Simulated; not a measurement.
Input file:

```yaml
crystal:
  lattice:
    - [4.417, 0.0, 0.0]
    - [0.0, 4.417, 0.0]
    - [0.0, 0.0, 7.13]
  atoms:
    - { symbol: Na, position: [0.5, 0.0, 0.63048] }
    - { symbol: Na, position: [0.0, 0.5, 0.36952] }
    - { symbol: Mg, position: [0.0, 0.0, 0.0] }
    - { symbol: Mg, position: [0.5, 0.5, 0.0] }
    - { symbol: As, position: [0.5, 0.0, 0.21441] }
    - { symbol: As, position: [0.0, 0.5, 0.78559] }
basis:
  ecutwfc: 420
kpoints:
  mp_grid: { grid: [4, 4, 4] }
hamiltonian:
  xc: pbe
scf:
  occupations: { method: gaussian, width: 0.1 }
output:
  forces: true
  stress: true
  eigenvalues: true
```

Launched with
```bash
dft run input.yaml --threads 1 --pin off --max-ram 2560MiB --backend cpu --events-out ev --progress --plain --runs-dir out
```

These are results of DFT PBE, scalar-relativistic, plane waves, PAW, not measurements.

From the run's log, abridged:

```
Pseudopotentials: kind: paw
Pseudopotential: Na, paw, valence charge 9, recommended cutoff 420 eV (normal)
Pseudopotential: Mg, paw, valence charge 10, recommended cutoff 420 eV (normal)
Pseudopotential: As, paw, valence charge 15, recommended cutoff 420 eV (normal)
Functional definition: PBE
Crystal: 6 atoms, lattice volume = 139.106 Å³
Basis set: ecut = 420 eV, 2711 PW (Γ), exchange–correlation on 60×60×96 points (8 copies of the dense FFT grid, shifted against one another)
Bands: 41, of which v1, the nominal top of the filled ones, is band 34 counted from 1 (33 counted from 0)
Symmetry: 16 space group operations
Space group: P4/nmm (ITA 129), of the structure as read, at distance tolerance 5.2e-5 Å
k-points: 18 of 64
Initial density: superposition of atomic densities (neutral atoms: chi_scale 0, normalization atom), corrected by the library's trained network
Initial wavefunctions: pseudopotential atomic-orbital guess
Functional: x = pbe(κ = 0.804, μ = 0.21951497), c = pbe(β = 0.06672455)
SCF iter   1: F=—  HF=-16536.512554 eV  |F-HF|=—  |Δ(HF+E_count)|=         —  Δρ=1.24e-3  dr2=3.84e-3  ethr=1.77e-3  ⟨swp⟩=6.8  Hψ=2833  notcnv=0
SCF iter   2: F=—  HF=-16536.509136 eV  |F-HF|=—  |Δ(HF+E_count)|=   3.42e-3  Δρ=6.91e-4  dr2=1.15e-3  ethr=5.64e-6  ⟨swp⟩=1.9  Hψ=1361  notcnv=0
SCF iter   3: F=—  HF=-16536.509057 eV  |F-HF|=—  |Δ(HF+E_count)|=   7.91e-5  Δρ=2.54e-4  dr2=1.35e-4  ethr=1.69e-6  ⟨swp⟩=2.0  Hψ=841  notcnv=0
automatic band count: iteration 3 solves 40 bands in place of 41: the levels show a gap, and the empty bands left out lie too high to hold charge; the band table lists the bands solved (type scf.n_extra_bands for more)
SCF iter   4: F=—  HF=-16536.509039 eV  |F-HF|=—  |Δ(HF+E_count)|=   1.81e-5  Δρ=1.16e-4  dr2=2.29e-5  ethr=1.98e-7  ⟨swp⟩=2.1  Hψ=1149  notcnv=0
SCF iter   5: F=—  HF=-16536.509191 eV  |F-HF|=—  |Δ(HF+E_count)|=   1.53e-4  Δρ=2.93e-5  dr2=1.75e-6  ethr=3.37e-8  ⟨swp⟩=2.0  Hψ=1309  notcnv=0
SCF iter   6: F=—  HF=-16536.509191 eV  |F-HF|=—  |Δ(HF+E_count)|=   2.89e-7  Δρ=1.15e-5  dr2=3.71e-7  ethr=2.57e-9  ⟨swp⟩=2.0  Hψ=1129  notcnv=0
SCF iter   7: F=-16536.509191 eV  HF=-16536.509191 eV  |F-HF|=3.38e-8  |Δ(HF+E_count)|=   1.64e-7  Δρ=2.90e-6  dr2=2.25e-8  ethr=1.47e-10  ⟨swp⟩=7.1  Hψ=2891  notcnv=0
SCF 1 converged in 7 iterations: F = -16536.509191 eV  dr2 = 2.25e-8
SCF converged after 7 iterations
Free energy (F): -16536.509191 eV
Harris-Foulkes:  -16536.509191 eV  (|F-HF|=3.38e-8)
Internal energy: -16536.509191 eV  (E = F + TS)
E sigma→0 (E₀):  -16536.509191 eV
Fermi energy:    5.856411 eV
--- Per-component energies (eV) ---
  E_band       = -1670.602870
  E_kinetic    = 601.393812
  E_local      = -10024.360609  (includes V_loc(G=0)·N_el)
  E_nonlocal   = -920.139535
  E_hartree    = 4340.178150
  E_xc         = -296.023700
  E_vxc        = -335.797925  (∫ρ·V_xc dr)
  E_paw        = -4781.765539  (= ΣΔE_a)
  E_vpaw       = 327.951878  (= ΣTr[D̂ρ^β])
  E_aug_tail   = -0.000041  (compensation charges beyond the density's cutoff)
  E_ewald      = -5455.791729
  E_smearing   =  0.000000  (= −TS)
--- Forces (eV/Å), atoms counted from 1 ---
  atom   1  Na     0.00000000     0.00000000     0.04592393
  atom   2  Na     0.00000000     0.00000000    -0.04592393
  atom   3  Mg     0.00000000     0.00000000     0.00000000
  atom   4  Mg     0.00000000     0.00000000     0.00000000
  atom   5  As     0.00000000     0.00000000     0.13250740
  atom   6  As     0.00000000     0.00000000    -0.13250740
--- Stress (GPa, compression-positive) ---
        0.614476       0.000000       0.000000
        0.000000       0.614476       0.000000
        0.000000       0.000000       0.564843
  P = ⅓ Tr σ = 0.5979 GPa (5.979 kbar)
--- Band table (eV; the first three rows and the last of 18) ---
  k-point 0: bands = ["-69.8029", "-69.8002", "-46.6249", "-46.6231", "-36.5639", "-36.5639", "-36.5627", "-36.5584", "-36.5439", "-36.5439", "-28.5329", "-28.5329", "-28.5327", "-28.5327", "-28.5316", "-28.5316", "-28.5273", "-28.5270", "-28.5223", "-28.5221", "-18.5508", "-18.5480", "-18.5480", "-18.5425", "-18.5331", "-18.5331", "-4.8463", "-3.9277", "2.0979", "4.0158", "4.0158", "4.8705", "5.3559", "5.3559", "6.3496", "7.0788", "8.0671", "10.1415", "10.5978", "10.5978"]
  k-point 1: bands = ["-69.8029", "-69.8002", "-46.6249", "-46.6231", "-36.5639", "-36.5639", "-36.5627", "-36.5584", "-36.5439", "-36.5439", "-28.5329", "-28.5329", "-28.5327", "-28.5327", "-28.5316", "-28.5315", "-28.5273", "-28.5270", "-28.5223", "-28.5221", "-18.5508", "-18.5480", "-18.5480", "-18.5426", "-18.5331", "-18.5331", "-4.8051", "-3.9884", "2.3191", "4.0513", "4.0513", "4.1960", "5.2755", "5.2755", "6.9372", "7.4417", "8.1773", "9.7594", "10.3061", "10.9546"]
  k-point 2: bands = ["-69.8029", "-69.8002", "-46.6249", "-46.6231", "-36.5639", "-36.5639", "-36.5627", "-36.5584", "-36.5439", "-36.5439", "-28.5329", "-28.5329", "-28.5327", "-28.5327", "-28.5316", "-28.5315", "-28.5273", "-28.5270", "-28.5223", "-28.5221", "-18.5507", "-18.5480", "-18.5480", "-18.5427", "-18.5331", "-18.5331", "-4.7573", "-4.0554", "2.6865", "3.5561", "4.0909", "4.0909", "5.1931", "5.1931", "7.3295", "8.0059", "8.3305", "9.4012", "9.4584", "11.5849"]
  k-point 17: bands = ["-69.8015", "-69.8015", "-46.6239", "-46.6239", "-36.5663", "-36.5663", "-36.5605", "-36.5605", "-36.5420", "-36.5420", "-28.5333", "-28.5333", "-28.5328", "-28.5328", "-28.5314", "-28.5314", "-28.5266", "-28.5266", "-28.5223", "-28.5223", "-18.5533", "-18.5533", "-18.5460", "-18.5460", "-18.5335", "-18.5335", "-3.8331", "-3.8331", "2.0735", "2.0735", "3.5101", "3.5101", "3.6262", "3.6262", "7.9973", "7.9973", "9.8896", "9.8896", "10.0528", "10.0528"]
```

The run converged.

Time: 5.9 s on 1 thread of Arm Neoverse V1 (shared host), peak memory 0.39 GiB.

The k mesh is coarse.